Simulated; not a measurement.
# LaAl2Ge2 (P-3m1): response to moved atoms and strain

Aim: move atoms of LaAl2Ge2 (P-3m1) or strain its cell, and read the forces, the stress and the rise in energy.

Program: the unnamed code. Level of theory: DFT HSE06, scalar-relativistic, plane waves, PAW. These are calculated values, not measurements.

## Step 1: The structure to begin with

The structure is trigonal, space group P-3m1 (No. 164). The conventional cell has a = 4.307 Å, b = 4.307 Å, c = 7.002 Å, α = 90.00°, β = 90.00°, γ = 120.00°. La (site symmetry -3m) is surrounded by 6 Ge at 3.13 Å and 6 Al at 3.55 Å. Al (site symmetry 3m) is surrounded by 4 Ge at 2.57 Å. Ge (site symmetry 3m) is surrounded by 4 Al at 2.57 Å.

As a file:

```cif
data_structure
_symmetry_space_group_name_H-M 'P-3m1'
_symmetry_Int_Tables_number 164
_cell_length_a 4.3073
_cell_length_b 4.3073
_cell_length_c 7.0023
_cell_angle_alpha 90.000
_cell_angle_beta 90.000
_cell_angle_gamma 120.000
_cell_volume 112.51
loop_
_atom_site_label
_atom_site_type_symbol
_atom_site_symmetry_multiplicity
_atom_site_Wyckoff_symbol
_atom_site_fract_x
_atom_site_fract_y
_atom_site_fract_z
_atom_site_occupancy
La1 La 1 a 0.00000 0.00000 0.00000 1
Al1 Al 2 d 0.33333 0.66667 0.63805 1
Ge1 Ge 2 d 0.33333 0.66667 0.27115 1
```

An earlier run at HSE06 left this cell at 22.502 Å³/atom and -0.07 GPa (6×6×4 mesh).

The changes: atom 3 (Al) moved 0.02 Å along z; strain e4 = +0.03, atoms carried along.

## Step 2: Atom 3 (Al) moved 0.02 Å along z

Input file input.yaml:

```yaml
crystal:
  lattice:
    - [4.3073415214, 0.0, 0.0]
    - [-2.1536707607, 3.7302671803, 0.0]
    - [0.0, 0.0, 7.0023066189]
  atoms:
    - { symbol: La, position: [0.0, 0.0, 0.0] }
    - { symbol: Al, position: [0.3333333333, 0.6666666667, 0.638046732] }
    - { symbol: Al, position: [0.6666666667, 0.3333333333, 0.3648094697] }
    - { symbol: Ge, position: [0.3333333333, 0.6666666667, 0.2711476435] }
    - { symbol: Ge, position: [0.6666666667, 0.3333333333, 0.7288523565] }
basis:
  ecutwfc: 420
  ecutrho_ratio: 4
kpoints:
  mp_grid: { grid: [6, 6, 4] }
hamiltonian:
  xc: hse06
scf:
  occupations: { method: gaussian, width: 0.05 }
output:
  forces: true
  stress: true
  eigenvalues: true
  write_density: true
  write_potential: true
  elf: true
  volumetric_format: npy
```

The run is started by

```bash
$ dft run input.yaml --threads 4 --pin off --max-ram 8192MiB --backend cpu --events-out ev --progress --plain --runs-dir out
```

The program printed:

```text
Warning: output.stress: scf.convergence.dr2_threshold = 1e-7 eV (the SCF's general default) is looser than the 5e-10 eV advised for a printed stress (1e-10 eV for each atom of the cell: 5). What an SCF threshold leaves in a stress goes as its square root, and in the free energy as the threshold itself, and one threshold admits the most on a small cell: of the crystals measured, under no hybrid functional and no lock of the moments, on runs that ended without the residual-converged pass, on stresses that held no estimate of that error, the worst erred by over 100 MPa in a component at 1e-7 eV an atom and by under 5 at 1e-10. Set scf.convergence.dr2_threshold to 5e-10 eV or tighter. The threshold is an SCF's pass mark: one that does not reach it within its budget of iterations ends unconverged, or closes short of it on a stop that the run arms, and scf.convergence.dr2_threshold's page says what that costs each kind of run
Warning: output.stress: scf.exx.energy_threshold = 1e-6 eV is looser than the 5e-8 eV advised for a stress under a hybrid functional (1e-8 eV for each atom of the cell: 5). Every SCF of the exchange loop can meet its threshold on dr2 while the loop round them stops early: no threshold on dr2 bounds what that leaves in the stress. Set scf.exx.energy_threshold to 5e-8 eV or tighter. The threshold is the loop's pass mark: a loop that does not reach it within its budget of cycles ends unconverged, and scf.exx.energy_threshold's page has the law
Warning: RAYON_NUM_THREADS=4 ignored (pool sized by the plan → 4); use --threads N
Engine: dft, aarch64-unknown-linux-gnu
Pseudopotentials: kind: paw
Pseudopotential: La, paw, valence charge 11, recommended cutoff 420 eV (normal), La.paw
Pseudopotential: Al, paw, valence charge 3, recommended cutoff 420 eV (normal), Al.paw
Pseudopotential: Ge, paw, valence charge 14, recommended cutoff 420 eV (normal), Ge.paw
Functional definition: HSE06
  parameter a = 0.25
  parameter omega = 0.11/bohr
  exchange = pbe_x - a*pbe_x_sr(omega) + a*exact_x_sr(omega)
  correlation = pbe_c
Crystal: 5 atoms, lattice volume = 112.510 Å³
Basis set: ecut = 420 eV, 2189 PW (Γ), exchange–correlation on 60×60×96 points (8 copies of the dense FFT grid, shifted against one another)
Bands: 28, of which v1, the nominal top of the filled ones, is band 23 counted from 1 (22 counted from 0)
Symmetry: 6 space group operations
Space group: P3m1 (ITA 156), of the structure as read, at distance tolerance 4.8e-5 Å
k-points: 24 of 144 (time reversal used)
Non-local potential: La, projectors of the file, l = 0: 3, l = 1: 2, l = 2: 2, l = 3: 3
Non-local potential: Al, projectors of the file, l = 0: 2, l = 1: 2, l = 2: 1
Non-local potential: Ge, projectors of the file, l = 0: 2, l = 1: 2, l = 2: 3, l = 3: 1
PAW form: soft (Blöchl's): semilocal exchange-correlation on the pseudo side does not see the compensation charge
PAW frozen core: La, regenerated for the run's functional, and the local potential with it (the file was generated under x = pbe(κ = 0.804, μ = 0.2195149727645171), c = pbe(β = 0.06672455060314922))
PAW frozen core: Al, regenerated for the run's functional, and the local potential with it (the file was generated under x = pbe(κ = 0.804, μ = 0.2195149727645171), c = pbe(β = 0.06672455060314922))
PAW frozen core: Ge, regenerated for the run's functional, and the local potential with it (the file was generated under x = pbe(κ = 0.804, μ = 0.2195149727645171), c = pbe(β = 0.06672455060314922))
PAW one-centre angular grid: La, 590 points (default); XC on 64 Gauss nodes
PAW one-centre angular grid: Al, 110 points (default); XC on 64 Gauss nodes
PAW one-centre angular grid: Ge, 590 points (default); XC on 64 Gauss nodes
Initial density: superposition of atomic densities (neutral atoms: chi_scale 0, normalization atom), corrected by the library's trained network
Initial wavefunctions: pseudopotential atomic-orbital guess
Functional: x = pbe(κ = 0.804, μ = 0.2195149727645171), c = pbe(β = 0.06672455060314922), warm-up for x = pbe(κ = 0.804, μ = 0.2195149727645171) + 0.25 (exact − pbe) at short range (hse, ω = 0.20786987370883472 Å⁻¹), c = pbe(β = 0.06672455060314922); HSE06 as pw.x's `hse` composes it (authors' and Libxc's form: `xc: wpbeh`)
SCF iter   1: F=—  HF=-15917.464847 eV  |F-HF|=—  |Δ(HF+E_count)|=         —  Δρ=1.80e-3  dr2=1.73e-2  ethr=1.77e-3  ⟨swp⟩=6.2  Hψ=3037  notcnv=0
preconditioner: auto → none  [insulator: Δε(μ)=0.122 eV  Ē_g=5.835 eV  σ=0.050 eV  W_gap=0.84  n_scr=22 (ndim 8)  ℏωp=14.4 eV  f_vac=0.000  D(μ)=0.82/eV (n_scr^D=2)]
SCF iter   2: F=—  HF=-15917.476187 eV  |F-HF|=—  |Δ(HF+E_count)|=   1.13e-2  Δρ=2.47e-3  dr2=5.83e-2  ethr=3.84e-5  ⟨swp⟩=7.1  Hψ=2604  notcnv=0
iter 3 solved again at ethr=4.28e-7 eV; its pass at ethr=3.84e-5 eV (dr2=1.93e-4 eV) is discarded
SCF iter   3: F=—  HF=-15917.466519 eV  |F-HF|=—  |Δ(HF+E_count)|=   9.67e-3  Δρ=4.23e-4  dr2=1.83e-4  ethr=4.28e-7  ⟨swp⟩=4.2  Hψ=3676  notcnv=0
SCF iter   4: F=—  HF=-15917.466590 eV  |F-HF|=—  |Δ(HF+E_count)|=   7.11e-5  Δρ=1.60e-4  dr2=4.67e-5  ethr=4.08e-7  ⟨swp⟩=4.4  Hψ=1521  notcnv=0
SCF iter   5: F=—  HF=-15917.466586 eV  |F-HF|=—  |Δ(HF+E_count)|=   3.58e-6  Δρ=5.90e-5  dr2=8.75e-6  ethr=1.04e-7  ⟨swp⟩=4.5  Hψ=1584  notcnv=0
SCF iter   6: F=—  HF=-15917.466589 eV  |F-HF|=—  |Δ(HF+E_count)|=   2.52e-6  Δρ=3.14e-5  dr2=7.44e-6  ethr=1.94e-8  ⟨swp⟩=5.4  Hψ=1741  notcnv=0
SCF iter   7: F=—  HF=-15917.466587 eV  |F-HF|=—  |Δ(HF+E_count)|=   1.35e-6  Δρ=1.41e-5  dr2=6.90e-7  ethr=1.65e-8  ⟨swp⟩=4.2  Hψ=1378  notcnv=0
SCF iter   8: F=—  HF=-15917.466587 eV  |F-HF|=—  |Δ(HF+E_count)|=   3.94e-8  Δρ=5.64e-6  dr2=9.70e-8  ethr=1.53e-9  ⟨swp⟩=5.2  Hψ=1733  notcnv=0
SCF iter   9: F=—  HF=-15917.466587 eV  |F-HF|=—  |Δ(HF+E_count)|=   1.29e-8  Δρ=2.62e-6  dr2=2.82e-8  ethr=2.16e-10  ⟨swp⟩=3.8  Hψ=1308  notcnv=0
[... 3 lines left out ...]
SCF 1 converged in 12 iterations: F = -15917.466587 eV  dr2 = 5.00e-11
Initial density: handed on by an earlier stage of this run
Initial wavefunctions: those handed on with the density
Functional: x = pbe(κ = 0.804, μ = 0.2195149727645171) + 0.25 (exact − pbe) at short range (hse, ω = 0.20786987370883472 Å⁻¹), c = pbe(β = 0.06672455060314922); HSE06 as pw.x's `hse` composes it (authors' and Libxc's form: `xc: wpbeh`)
Exchange kernel: α = 0.2500, screened, ω = 0.2079 Å⁻¹, Wigner–Seitz truncation, v(0) = 1046.8809 eV·Å³, q-mesh 6×6×4, nearest image of the exchange supercell L = 25.84 Å, pair-density grid 18×18×30, without the augmentation charges, whose exchange is taken in its separable form by FFT convolution over the k-point mesh (sized by the pseudopotential files, 25×25×48 at the most), smooth part of the exact exchange by density-matrix convolution
Frozen-core exchange: fock
[... 2 lines left out ...]
eigensolver tolerance schedule calibrated: the retry pair's looser diagonalisation under-reported the residual by θ = 0.65 (0.21/decade); ethr = c·dr2/N_el runs at the constant in force after the calibration composes with the one it found (an armed cap, an earlier calibration), c = 2.3e-2
preconditioner: auto → none  [insulator: Δε(μ)=0.154 eV  Ē_g=7.820 eV  σ=0.050 eV  W_gap=0.92  n_scr=22 (ndim 8)  ℏωp=14.4 eV  f_vac=0.000  D(μ)=0.78/eV (n_scr^D=2)]
[... 4 lines left out ...]
SCF iter   6: F=—  HF=-15924.668536 eV  |F-HF|=—  |Δ(HF+E_count)|=   4.02e-5  Δρ=1.57e-4  dr2=1.37e-4  ethr=1.60e-7  ⟨swp⟩=4.1  Hψ=1905  notcnv=0
SCF iter   7: F=—  HF=-15924.669347 eV  |F-HF|=—  |Δ(HF+E_count)|=   8.11e-4  Δρ=1.81e-4  dr2=2.75e-4  ethr=8.97e-9  ⟨swp⟩=7.9  Hψ=3331  notcnv=0  defer=63
SCF iter   8: F=-15924.669291 eV  HF=-15924.669293 eV  |F-HF|=2.18e-6  |Δ(HF+E_count)|=   5.43e-5  Δρ=2.51e-5  dr2=4.70e-6  ethr=8.97e-9  ⟨swp⟩=5.8  Hψ=2454  notcnv=0  defer=1
SCF 2 stopped early in 8 iterations: F = -15924.669291 eV  dr2 = 4.70e-6
  Residual-converged pass: ⟨swp⟩=3.8  Hψ=1799  notcnv=0  max |occ|·‖R‖ = 6.6e-6 eV (tolerance 6.7e-6 eV)  dr2=4.69e-6  dr2_onsite=9.52e-8  max |Δocc| = 7.1e-10
hybrid outer 1: dexx = +2.322e-2 eV, tail = 6.98e-5 eV
Exchange kernel: α = 0.2500, screened, ω = 0.2079 Å⁻¹, Wigner–Seitz truncation, v(0) = 1046.8809 eV·Å³, q-mesh 6×6×4, nearest image of the exchange supercell L = 25.84 Å, pair-density grid 18×18×30, without the augmentation charges, whose exchange is taken in its separable form by FFT convolution over the k-point mesh (sized by the pseudopotential files, 25×25×48 at the most), smooth part of the exact exchange by density-matrix convolution
Frozen-core exchange: fock
SCF iter   1: F=—  HF=-15924.669013 eV  |F-HF|=—  |Δ(HF+E_count)|=         —  Δρ=7.57e-5  dr2=1.91e-5  ethr=7.76e-7  ⟨swp⟩=11.3  Hψ=2225  notcnv=0
preconditioner: auto → none  [insulator: Δε(μ)=0.152 eV  Ē_g=7.417 eV  σ=0.050 eV  W_gap=0.91  n_scr=22 (ndim 8)  ℏωp=14.4 eV  f_vac=0.000  D(μ)=0.84/eV (n_scr^D=2)]
SCF iter   2: F=—  HF=-15924.669009 eV  |F-HF|=—  |Δ(HF+E_count)|=   3.51e-6  Δρ=1.89e-5  dr2=1.01e-6  ethr=4.06e-8  ⟨swp⟩=4.2  Hψ=1535  notcnv=0
SCF iter   3: F=—  HF=-15924.669011 eV  |F-HF|=—  |Δ(HF+E_count)|=   1.94e-6  Δρ=1.51e-5  dr2=2.87e-7  ethr=1.69e-9  ⟨swp⟩=6.1  Hψ=2504  notcnv=0  defer=36
SCF iter   4: F=—  HF=-15924.669011 eV  |F-HF|=—  |Δ(HF+E_count)|=   5.58e-8  Δρ=5.08e-6  dr2=4.25e-8  ethr=5.78e-10  ⟨swp⟩=4.0  Hψ=1435  notcnv=0  defer=33
SCF iter   5: F=—  HF=-15924.669011 eV  |F-HF|=—  |Δ(HF+E_count)|=   8.85e-8  Δρ=2.21e-6  dr2=1.96e-8  ethr=6.60e-11  ⟨swp⟩=6.3  Hψ=2198  notcnv=0  defer=54
SCF iter   6: F=—  HF=-15924.669011 eV  |F-HF|=—  |Δ(HF+E_count)|=   4.06e-9  Δρ=9.69e-7  dr2=1.20e-9  ethr=4.09e-11  ⟨swp⟩=4.9  Hψ=1590  notcnv=0  defer=44
SCF iter   7: F=-15924.669011 eV  HF=-15924.669011 eV  |F-HF|=1.44e-10  |Δ(HF+E_count)|=   3.33e-9  Δρ=3.52e-7  dr2=1.77e-10  ethr=1.83e-12  ⟨swp⟩=6.2  Hψ=2390  notcnv=0  defer=51
SCF 3 converged in 7 iterations: F = -15924.669011 eV  dr2 = 1.77e-10
  Residual-converged pass: ⟨swp⟩=3.0  Hψ=1598  notcnv=0  max |occ|·‖R‖ = 2.6e-7 eV (tolerance 2.7e-7 eV)  dr2=1.75e-10  dr2_onsite=7.50e-11  max |Δocc| = 4.1e-13
hybrid outer 2: dexx = +2.321e-6 eV, tail = 3.01e-8 eV, Δε = 3.70e-3 eV (about 1.01e-4 eV left of the loop's levels), ΔF = 2.38e-3 eV/Å (tail 6.32e-4)
hybrid SCF converged: 2 outer / 15 inner (+12 warm-up), last move |dexx| = 2.32e-6 eV, tail = 3.01e-8 eV
Stability not checked: this state was not tested for a lower state beside it, because the functional holds exact exchange (a hybrid, or Hartree-Fock), whose exchange loop this test does not read (fock_operator; see scf.lower_state_search)
Free energy (F): -15924.669011 eV
Frozen-core exchange: fock
Harris-Foulkes:  -15924.669011 eV  (|F-HF|=1.44e-10)
Internal energy: -15924.667965 eV  (E = F + TS)
E sigma→0 (E₀):  -15924.668488 eV
Entropy (-TS):   -0.001046 eV (-0.209 meV/atom)
Fermi energy:    9.718325 eV
--- Per-component energies (eV) ---
  E_band       = -391.503547
  E_kinetic    = 459.474424
  E_local      = -5592.004752  (includes V_loc(G=0)·N_el)
  E_nonlocal   = 951.849635
  E_hartree    = 2460.826876
  E_xc         = -300.841238
  E_vxc        = -271.663440  (∫ρ·V_xc dr)
  E_exx        = -137.506367  (= α·E_x^exact, valence–valence)
  E_paw        = -10329.539525  (= ΣΔE_a)
  E_vpaw       = -585.801746  (= ΣTr[D̂ρ^β])
  E_aug_tail   = 0.000612  (compensation charges beyond the density's cutoff)
  E_ewald      = -3435.937124
  E_core_change = -0.990506  (= ΣΔE_core)
  E_smearing   = -0.001046  (= −TS)
  E_closure    = 0.000000  (closes the sum)
  Σ components = -15924.669011   (vs F -15924.669011, Δ=0.00e0)
--- Forces (eV/Å), atoms counted from 1 ---
  atom   1  La     0.00000000     0.00000000     0.03051351
  atom   2  Al     0.00000000     0.00000000     0.01237780
  atom   3  Al     0.00000000     0.00000000    -0.12933214
  atom   4  Ge     0.00000000     0.00000000     0.01351088
  atom   5  Ge    -0.00000000     0.00000000     0.07293592
  max |Σ_I F_I| component: 5.97e-6 eV/Å
--- Stress (GPa, compression-positive) ---
       -0.133089       0.000000      -0.000000
        0.000000      -0.133089       0.000000
        0.000000       0.000000       0.151508
  P = ⅓ Tr σ = -0.0382 GPa (-0.382 kbar)
--- Band table (eV; the first three rows and the last of 24) ---
  k-point 0: bands = ["-26.2530", "-18.0312", "-18.0312", "-18.0180", "-18.0180", "-18.0122", "-18.0032", "-18.0032", "-17.9996", "-17.9910", "-17.9910", "-9.0818", "-8.6906", "-8.6906", "-2.9763", "-0.3543", "3.6469", "6.9320", "6.9320", "8.6030", "8.9366", "8.9366", "9.6438", "10.1735", "10.7631", "10.7631", "11.3970", "11.4673"]
  k-point 1: bands = ["-26.2530", "-18.0313", "-18.0313", "-18.0180", "-18.0180", "-18.0122", "-18.0031", "-18.0031", "-17.9996", "-17.9910", "-17.9910", "-9.0887", "-8.6906", "-8.6906", "-2.7764", "-0.7981", "4.3486", "7.1100", "7.1100", "7.9164", "8.4059", "8.4059", "8.8905", "10.5218", "10.5988", "10.5988", "12.0021", "12.0021"]
  k-point 2: bands = ["-26.2529", "-18.0314", "-18.0314", "-18.0180", "-18.0180", "-18.0122", "-18.0031", "-18.0031", "-17.9996", "-17.9910", "-17.9910", "-9.0956", "-8.6905", "-8.6905", "-2.4809", "-1.2920", "5.4871", "6.5418", "7.5637", "7.5637", "7.7045", "7.7045", "8.9452", "10.3813", "10.4249", "10.4249", "12.7367", "12.7367"]
  k-point 23: bands = ["-26.2177", "-18.0300", "-18.0289", "-18.0172", "-18.0150", "-18.0097", "-18.0045", "-18.0030", "-17.9969", "-17.9917", "-17.9905", "-9.0240", "-9.0237", "-8.8998", "-0.6368", "-0.5971", "3.2300", "3.2600", "4.8463", "5.8551", "6.8345", "6.8534", "10.4134", "10.4387", "12.0366", "12.8531", "12.8531", "12.9221"]
```

Run time: 86 s. Hardware: 4 threads of Arm Neoverse V1, shared host; peak memory 3.5 GiB.

This gives: volume 22.502 Å³/atom, pressure -0.04 GPa, a metal on this mesh.

Forces on the atoms, as numbers:

```csv
atom,x (eV/Å),y (eV/Å),z (eV/Å)
La1,0.000,0.000,0.031
Al2,0.000,0.000,0.012
Al3,0.000,0.000,-0.129
Ge4,0.000,0.000,0.014
Ge5,0.000,0.000,0.073
```

Density in a lattice plane of the grid's cell (edges 4.31 and 7.00 Å, at 0.333 of the third edge), which holds Al and Ge.

Ten even steps from '0' (0.05 e/Å³) to '9' (34.25 e/Å³):
```
00000000000000
00000000000000
00000000000000
00000000011000
00000000297100
00000000275100
00000000000000
00000000000000
00000000000000
00000000000000
00000000000000
00000000000000
00000000000000
00000000000000
00000000000000
00000000000000
00000000000000
00000000000000
00000000000000
00000000000000
```
Columns run along the first of these edges and rows up along the second, over one cell in 14 and 20 even steps from the bottom left corner. Atoms in the plane (fractional): Al at (0.67, 0.36), Ge at (0.67, 0.73).

ELF in the same plane.

Ten even steps from ' ' (0.02) to '@' (0.85):
```
..::----......--**####++::..
............--**########++--
--........--****++++++++**++
++--::::==****==--....--++**
##++====**##++--      ..==**
##**++++**##++--      ..==**
##++====**##**==--..::--++**
++==----==++****++++++++****
--::::::::--++##%%@@@@%%**==
::::::::::--==##@@@@@@%%**==
------------======----======
++========++++--        ==++
##**++++**####==  ....  **##
##**++****%%%%**::    --##%%
##********##%%##++--==**####
++++++++++******++++++++****
--::::::::------------------
....::..........::::::......
..::----..    ....::::..    
..--====::..  ..--==--::..  
```
Columns run along the first of these edges and rows up along the second, over one cell in 14 and 20 even steps from the bottom left corner. Atoms in the plane (fractional): Al at (0.67, 0.36), Ge at (0.67, 0.73).

Both are smooth fields of the valence electrons: close to the nuclei they are not physical.

Maxima of ELF outside the ion cores: 0.85 on the Al–Ge line, 1.0 Å from Al; 0.73 beside Ge, off the lines to its neighbours, 1.3 Å from Ge.

(Part 1 of 2 ends here.)
